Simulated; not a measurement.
Runs of the program on ZnNi. Symmetry: Pm-3m, No. 221, cubic system. The conventional cell has a = 2.908 Å, b = 2.908 Å, c = 2.908 Å, α = 90.00°, β = 90.00°, γ = 90.00°. Around Zn (site symmetry m-3m) lie 8 Ni at 2.52 Å. Around Ni (site symmetry m-3m) lie 8 Zn at 2.52 Å.

```csv
task,level,potentials or basis,spin,fixed moment (μB),cell,k mesh,cutoff (eV),smearing,moments locked,basis error allowed,gap on the mesh (eV),pressure (GPa),moment (μB)
relaxation of the atoms,RPBE+D3(BJ),"all-electron LAPW, scalar-relativistic","collinear, random start",-,"atoms relaxed from: atoms moved at random, drawn with an rms of 0.02 Å",7 × 7 × 7,-,fermi-dirac 0.15 eV,-,0.002 eV/atom,-,-26.6,0.00
relaxation of the atoms,PBEsol+D3(BJ),"all-electron LAPW, scalar-relativistic","collinear, random start",1.0,atoms relaxed from: cell strained at random at fixed volume,7 × 7 × 7,-,fermi-dirac 0.15 eV,-,0.0005 eV/atom,-,-11.2,-
band structure,r2SCAN+D4,"all-electron LAPW, scalar-relativistic","collinear, ferromagnetic start, moments held on the sites",-,as given,9 × 9 × 9,303,gaussian 0.05 eV,"each atom's moment, at its start value",0.001 eV/atom,-,-,0.76
electric field gradients,BLYP+D4,all-electron PAW datasets made for the crystal,"collinear, ferromagnetic start",-,volume scaled by 1.15,9 × 9 × 9,280,fermi-dirac 0.1 eV,-,-,none,(a),0.00
single point,PBE,"all-electron LAPW, scalar-relativistic","collinear, ferromagnetic start",-,as given,9 × 9 × 9,303,fermi-dirac 0.05 eV,-,0.001 eV/atom,none,-2.4,0.09
```

**Question.** Estimate the missing entries.

**Answer.** (a) -15.3.

Caveats: the starting moments weren't kept (some runs); pairwise dispersion overbinds metals, which lowers pressure and volume (some runs); the relaxation stopped at its first step, so nothing moved (some runs); the total moment is fixed, so each spin has its own Fermi level (some runs); the SCF stop doesn't bound the stress (some runs); each atom's moment is held at its typed value, so this isn't a free magnetic state (some runs).

A gap of «none» marks a metal or a gap under the smearing width.

The runs don't all hold the same shells in valence.

Cost: 5 timed runs behind this (inputs of 2 atoms) took 5.9 s to 2.7 min of wall time each (median 30 s), on 2 threads of various AMD EPYC and Intel Xeon processors. Among them: PBE single point, 5.9 s; r2SCAN+D4 band structure, 30 s; RPBE+D3(BJ) relaxation, 73 s; PBEsol+D3(BJ) relaxation, 2.7 min. Launch command: `dft run input.yaml --threads 2 --pin off --max-ram 5120MiB --backend cpu --events-out ev --progress --plain --runs-dir out`. Each time covers all that its run computed. The hosts were shared, so the times are rough. The program was a development build.
